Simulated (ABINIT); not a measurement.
Wanted: the native input for an ABINIT 10.8.3 (patched build) run.

```yaml
Task: band structure
Functional: HCTH407
Potentials_or_basis: JTH PAW PBE v2.0
Cutoff: 544 eV
k_mesh: 8 × 8 × 8
Occupations: fermi-dirac, width 0.05 eV
Spin: no spin polarisation
Fine-grid_cutoff: 1088.46 eV
Exchange_and_correlation_inside_the_PAW_spheres: full angular mesh (pawxcdev 0, this build's default; the released program takes 1)
```

Crystal: PIr2.

```
Ir P
1.0
     0.00000    2.76750    2.76750
     2.76750    0.00000    2.76750
     2.76750    2.76750    0.00000
Ir P
2 1
Direct
  0.75000 0.75000 0.75000
  0.25000 0.25000 0.25000
  0.00000 0.00000 0.00000
```

These files were run (other wordings do the same):

run.abi

```
# Datasets: ground state, then fixed potential
ndtset 2

# Pseudopotentials
pp_dirpath "./"
pseudos "Ir.GGA_PBE-JTH.xml, P.GGA_PBE-JTH.xml"

# Structure
acell 3.9138360339 3.9138360339 3.9138360339 Angstrom
rprim
     0.0000000000     0.7071067812     0.7071067812
     0.7071067812     0.0000000000     0.7071067812
     0.7071067812     0.7071067812     0.0000000000
ntypat 2
znucl 77 15
natom 3
typat 1 1 2
xred
     0.7500000000     0.7500000000     0.7500000000
     0.2500000000     0.2500000000     0.2500000000
     0.0000000000     0.0000000000     0.0000000000

# Plane-wave basis
ecut 20.0
pawecutdg 40.0

# Exchange and correlation
ixc 27

# Bands and occupations
occopt 3
tsmear 0.05 eV

# SCF cycle
nstep 100

# Output
iomode 3
prtwf 0
prteig 0
prtebands 0
enunit 1
prtden1 1
prtvha1 1
prtvclmb1 1
prtpot1 1

# Dataset 1
kptopt1 1
ngkpt1 8 8 8
nshiftk1 1
shiftk1 0.0 0.0 0.0
nband1 22
tolvrs1 1.0e-9

# Dataset 2: bands along G-X-W-K-G-L-U-W-L-K
iscf2 -2
getden2 1
nband2 26
nbdbuf2 2
tolwfr2 1.0e-12
kptopt2 -9
ndivsm2 6
prteig2 1
prtvol2 -3
kptbounds2
     0.0000000000     0.0000000000     0.0000000000
     0.5000000000     0.0000000000     0.5000000000
     0.5000000000     0.2500000000     0.7500000000
     0.3750000000     0.3750000000     0.7500000000
     0.0000000000     0.0000000000     0.0000000000
     0.5000000000     0.5000000000     0.5000000000
     0.6250000000     0.2500000000     0.6250000000
     0.5000000000     0.2500000000     0.7500000000
     0.5000000000     0.5000000000     0.5000000000
     0.3750000000     0.3750000000     0.7500000000
```

Potentials or basis: JTH PAW PBE v2.0.

Run with:

```bash
$ abinit run.abi > log 2>&1
```

Results of the run:

| Property | Result |
| --- | --- |
| Pressure | -5.7 GPa |
| Band gap on the k mesh | none (metal or under the smearing width) |
| Valence electrons inside the program's atomic spheres | Ir 13.81; P 1.51 |

Caveat: the PAW data sets were made with another functional, which shifts forces and pressure a little; spin-orbit coupling is left out, which moves the levels of the heavy elements.

Run time: 87 s on 1 thread of AMD EPYC 9R14 (Zen 4), with other jobs on the host, peak memory 0.19 GiB.
